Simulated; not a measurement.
**SrMoO4: what a change of hamiltonian.hubbard does**

Level of theory: r2SCAN, no spin polarisation, scalar-relativistic; plane waves to 500 eV (PAW set soft_2), k-mesh 2×2×2 shifted by half a step. These are the settings of the reference run.

Cell:

```
cell
1.0
    -2.7059   -2.7059    5.9927
    -2.7059   -2.7059   -5.9927
     5.4119   -5.4119    0.0000
Sr Mo O
4 4 16
Direct
  0.0000 0.0000 0.0000
  0.5000 0.5000 0.5000
  0.5000 0.0000 0.2500
  0.0000 0.5000 0.7500
  0.0000 0.0000 0.5000
  0.5000 0.5000 0.0000
  0.5000 0.0000 0.7500
  0.0000 0.5000 0.2500
  0.6055 0.2686 0.7008
  0.1055 0.7686 0.2008
  0.2686 0.1055 0.4508
  0.7686 0.6055 0.9508
  0.6307 0.9676 0.9371
  0.1307 0.4676 0.4371
  0.5324 0.8693 0.5629
  0.0324 0.3693 0.0629
  0.9676 0.1307 0.6871
  0.4676 0.6307 0.1871
  0.8945 0.7314 0.5492
  0.3945 0.2314 0.0492
  0.2314 0.8945 0.7992
  0.7314 0.3945 0.2992
  0.8693 0.0324 0.3129
  0.3693 0.5324 0.8129
```

The reference run of this cell is solved again as a single point with these keys changed:

| key | reference run | changed run |
| --- | --- | --- |
| hamiltonian.hubbard | not typed | {sites: [{species: Mo, l: d, u_eff: 5.0}], double_counting: fll} |

Question: How far do the results move?

Answer: 

```
            quantity  reference run  changed run
      pressure (GPa)            0.0          0.3
largest force (eV/Å)           0.00         0.05
gap on the mesh (eV)           4.35         4.45
```

The Hamiltonian isn't the same, so energies aren't compared. It took 11 iterations.

Caveats: a single point, atoms not relaxed again; a change of U can also leave the f or d shell in another state; semilocal functionals make gaps too small and can close them.

Cost: 5 timed runs behind this (1 unconverged or failed) lasted 2.3 s to 7.9 min of wall time each (median 9.9 s), on 8 threads of Intel Xeon Platinum 8488C (Sapphire Rapids). For example: r2SCAN single point (24 atoms), 2.3 s; r2SCAN cell relaxation (12 atoms), 18 s. Launch command: `dft run input.yaml --threads 8 --pin off --max-ram 14336MiB --backend cpu --events-out ev --progress --plain --runs-dir out`. This isn't a like-for-like benchmark. The hosts were shared, and the program was a development build.
